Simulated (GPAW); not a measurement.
# HgSe (F-43m) in GPAW: a series of runs, part 3 of 3

GPAW 26.7.0.

### Step 5. Band structure, BEEF-vdW, spin-orbit coupling, no magnetisation

Input file run.py:

```python
import numpy as np
from ase.dft.bandgap import bandgap
from ase.io import write
from ase.spacegroup import crystal
from gpaw import GPAW, PW
from gpaw.spinorbit import soc_eigenstates

# Hg 4a
# Se 4c
atoms = crystal(['Hg', 'Se'],
                basis=[[0.0, 0.0, 0.0],
                       [0.25, 0.25, 0.25]],
                spacegroup=216, setting=1,  # F-43m
                cellpar=[6.078, 6.078, 6.078, 90.0, 90.0, 90.0],
                primitive_cell=True)

calc = GPAW(mode=PW(600),
            xc={'name': 'BEEF-vdW', 'backend': 'libvdwxc'},
            kpts={'size': (6, 6, 6), 'gamma': True},
            occupations={'name': 'fermi-dirac', 'width': 0.05},
            nbands=18,
            convergence={'density': 1e-05, 'energy': 1e-05},
            maxiter=150,
            txt='gpaw.txt')
atoms.calc = calc
energy = atoms.get_potential_energy()
forces = atoms.get_forces()
calc.write('gs.gpw')
write('result.traj', atoms)
print(f'Energy: {energy:.6f} eV')
print('Forces (eV/A):')
print(forces.round(4))
print('Fermi level:', round(calc.get_fermi_level(), 4), 'eV')
print(f'Gap: {bandgap(calc)[0]:.4f} eV, direct: {bandgap(calc, direct=True)[0]:.4f} eV')

path = atoms.cell.bandpath('GXWKGLUWLK,UX', npoints=100, eps=1e-4)
bs_calc = calc.fixed_density(kpts=path, symmetry='off', nbands=30,
                             convergence={'bands': 'CBM+6.0', 'eigenstates': 1e-6}, txt='bands.txt')
bs = bs_calc.band_structure()
bs.write('bs.json')
print(f'Gap on the path: {bandgap(bs_calc)[0]:.4f} eV')

soc = soc_eigenstates(bs_calc, theta=90, phi=0)
np.savetxt('soc_bands.dat', soc.eigenvalues(), fmt='%.4f')
mesh = soc_eigenstates('gs.gpw', theta=90, phi=0)
np.savetxt('soc_mesh.dat', mesh.eigenvalues(), fmt='%.4f')
print('Fermi level with spin-orbit coupling:', round(mesh.fermi_level, 4), 'eV')
```

Potentials or basis: GPAW PAW data sets (gpaw-data 1.2.1), pw.

Run with:

```console
$ OMP_NUM_THREADS=1 python run.py
```

gpaw.txt:

```text
__  _  _
 | _ |_)|_||  |
 |__||  | ||/\| - 26.7.0

Input parameters:
  mode=PW(ecut=600.0),
  convergence={'density': 1e-05, 'energy': 1e-05},
  kpts=MonkhorstPack(size=(6, 6, 6), gamma=True),
  maxiter=150,
  nbands=18,
  occupations=Occupations(name='fermi-dirac', width=0.05),
  xc=XC(name='BEEF-vdW', backend='libvdwxc')

Diagonalizing LCAO Hamiltonian
Converting LCAO to pw mode

            Se

       Hg

Atoms  # Å, Bohr magnetons
|   | symbol |        x |        y |        z |    initial magnetic moments |
|---|--------|----------|----------|----------|-----------------------------|
| 0 |     Hg | 0.000000 | 0.000000 | 0.000000 | ( 0.0000,  0.0000,  0.0000) |
| 1 |     Se | 1.519500 | 1.519500 | 1.519500 | ( 0.0000,  0.0000,  0.0000) |

Unit cell  # Å
| periodic |        x |        y |        z |  lengths |    angles |
|----------|----------|----------|----------|----------|-----------|
|      yes | 0.000000 | 3.039000 | 3.039000 | 4.297795 | 60.000000 |
|      yes | 3.039000 | 0.000000 | 3.039000 | 4.297795 | 60.000000 |
[... 179 lines left out ...]
|iter:  10| | -433.387705c| -8.28c| -5.62c|

Converged in 10 steps
Energy contributions relative to reference atoms: (reference = -599259.310858)

Energy contributions:
  Kinetic:          81.936784
  Coulomb:         -73.046851
  Zero:             -2.282012
  External:          0.000000
  Xc:             -439.995119
  Entropy:          -0.001016
  Spinorbit:         0.000000
  ----------------------------
  Free energy:    -433.388213
  Extrapolated:   -433.387705

dipole moment: (-23.910548, -23.910548, -23.910548)  # |e|*Ang

Fermi level: 4.298
Eigenvalues  # (at kpt = [0.000, 0.000, 0.000])
| band index |      eig [eV] | occ [0-2] |
|------------|---------------|-----------|
|          0 |       -59.150 |     2.000 |
|        ... |               |           |
|          5 |        -3.119 |     2.000 |
|          6 |        -3.119 |     2.000 |
|          7 |        -2.453 |     2.000 |
|          8 |        -2.453 |     2.000 |
|          9 |         3.628 |     2.000 |
|         10 |         4.260 |     1.364 |
|         11 |         4.260 |     1.364 |
|         12 |         4.260 |     1.364 |
|         13 |         9.955 |     0.000 |
|         14 |         9.955 |     0.000 |
|         15 |         9.955 |     0.000 |
|         16 |        13.113 |     0.000 |
|         17 |        15.673 |     0.000 |

No gap
No difference between direct/indirect transitions

Forces  # eV/Ang
|        x |        y |        z |
|----------|----------|----------|
| -0.00000 | -0.00000 | -0.00000 |  # Hg   0
| -0.00000 |  0.00000 |  0.00000 |  # Se   1

# Writing to gs.gpw (mode='')
```

Results:

* Free energy: -433.3882 eV
* Band gap along the path: none (metal or under the smearing width)

Levels at the corners of the path, in eV from the Fermi level:
| point | band 20 | band 21 | band 22 | band 23 | band 24 | band 25 | band 26 | band 27 | band 28 | band 29 |
| --- | --- | --- | --- | --- | --- | --- | --- | --- | --- | --- |
| Γ | -0.76 | -0.27 | -0.27 | -0.01 | -0.01 | -0.01 | -0.01 | 4.62 | 4.62 | 6.16 |
| X | -4.97 | -2.36 | -2.36 | -2.31 | -2.31 | 2.89 | 2.89 | 3.01 | 3.01 | 8.44 |
| W | -5.09 | -2.92 | -2.59 | -2.52 | -2.41 | 3.65 | 3.85 | 5.03 | 5.13 | 5.73 |
| K | -5.03 | -3.02 | -2.82 | -1.96 | -1.88 | 2.99 | 3.07 | 4.49 | 4.50 | 7.78 |
| Γ | -0.76 | -0.27 | -0.27 | -0.01 | -0.01 | -0.01 | -0.01 | 4.62 | 4.62 | 6.16 |
| L | -5.42 | -1.15 | -1.15 | -0.92 | -0.92 | 1.26 | 1.26 | 5.96 | 5.96 | 6.62 |
| U | -5.03 | -3.02 | -2.82 | -1.96 | -1.88 | 2.99 | 3.07 | 4.49 | 4.50 | 7.78 |
| W | -5.09 | -2.92 | -2.59 | -2.52 | -2.41 | 3.65 | 3.85 | 5.03 | 5.13 | 5.73 |
| L | -5.42 | -1.15 | -1.15 | -0.92 | -0.92 | 1.26 | 1.26 | 5.96 | 5.96 | 6.62 |
| K | -5.03 | -3.02 | -2.82 | -1.96 | -1.88 | 2.99 | 3.07 | 4.49 | 4.50 | 7.78 |
| U | -5.03 | -3.02 | -2.82 | -1.96 | -1.88 | 2.99 | 3.07 | 4.49 | 4.50 | 7.78 |
| X | -4.97 | -2.36 | -2.36 | -2.31 | -2.31 | 2.89 | 2.89 | 3.01 | 3.01 | 8.44 |

Caveat: spin-orbit coupling was added after a scalar SCF, so levels and gaps hold it while energy, forces, pressure and moments don't; this program's spin-orbit splittings come out too wide for heavy elements; the PAW data sets were made with another functional, which shifts forces and pressure a little.

### Step 6. Single point, TB-mBJ

Input file run.py:

```python
from ase.dft.bandgap import bandgap
from ase.io import write
from ase.spacegroup import crystal
from gpaw import GPAW, PW

# Hg 4a
# Se 4c
atoms = crystal(['Hg', 'Se'],
                basis=[[0.0, 0.0, 0.0],
                       [0.25, 0.25, 0.25]],
                spacegroup=216, setting=1,  # F-43m
                cellpar=[6.078, 6.078, 6.078, 90.0, 90.0, 90.0],
                primitive_cell=True)

calc = GPAW(mode=PW(600),
            xc='TB09',
            kpts={'size': (6, 6, 6), 'gamma': True},
            occupations={'name': 'fermi-dirac', 'width': 0.05},
            nbands=18,
            convergence={'density': 1e-05, 'energy': 1e-05},
            eigensolver='cg',
            maxiter=150,
            txt='gpaw.txt')
atoms.calc = calc
energy = atoms.get_potential_energy()
calc.write('gs.gpw')
write('result.traj', atoms)
print('Fermi level:', round(calc.get_fermi_level(), 4), 'eV')
print(f'Gap: {bandgap(calc)[0]:.4f} eV, direct: {bandgap(calc, direct=True)[0]:.4f} eV')
```

Potentials or basis: GPAW PAW data sets for LDA (gpaw-data 1.2.1), pw.

Run with:

```console
$ OMP_NUM_THREADS=1 python run.py
```

Results (log left out):

```
Band gap on the k mesh : 0.18 eV, direct
```

Levels at points of the mesh, in eV from the valence-band top:
```tsv
k point	band 9	band 10	band 11	band 12	band 13	band 14
(0.00, 0.00, 0.00)	-6.59	0.00	0.00	0.00	0.18	6.11
(0.50, 0.50, 0.00)	-6.19	-4.76	-2.14	-2.14	3.37	3.86
(0.50, 0.50, 0.50)	-6.27	-5.08	-0.90	-0.90	1.96	6.80
```

Caveat: a model potential gives levels but no total energy; the PAW data sets were made with another functional, which shifts forces and pressure a little; spin-orbit coupling is left out, which moves the levels of the heavy elements.

### Step 7. Summary

```csv
task,level,potentials or basis,spin,band path,band points,data set,spin axis theta (degrees),spin axis phi (degrees),pressure (GPa)
band structure,PBE,"JTH PAW 2.0, PBE, pw",off,"GXWKGLUWLK,UX",100,"Hg jth, Se jth",-,-,5.9
equation of state,vdW-DF2,"GPAW PAW data sets (gpaw-data 1.2.1), pw",off,-,-,-,-,-,-
band structure,PBEsol,"PAW data sets generated in the run's folder for this functional, pw","SOC, no magnetisation","GXWKGLUWLK,UX",80,-,90,45,1.9
band structure,BEEF-vdW,"GPAW PAW data sets (gpaw-data 1.2.1), pw","SOC, no magnetisation","GXWKGLUWLK,UX",100,-,90,0,-
single point,TB-mBJ,"GPAW PAW data sets for LDA (gpaw-data 1.2.1), pw",off,-,-,-,-,-,-
```

Alike in all rows: cell as given; k mesh 6 × 6 × 6; cutoff (eV) 600; smearing fermi-dirac 0.05 eV.

Caveats: the PAW data sets were made with another functional, which shifts forces and pressure a little (some runs); spin-orbit coupling is left out, which moves the levels of the heavy elements (some runs); spin-orbit coupling was added after a scalar SCF, so levels and gaps hold it while energy, forces, pressure and moments don't (some runs); this program's spin-orbit splittings come out too wide for heavy elements (some runs); the program truncates these outside data sets (some runs); a model potential gives levels but no total energy (some runs).

Total energies depend on the potentials used, so only differences within one code and one set of settings carry meaning.
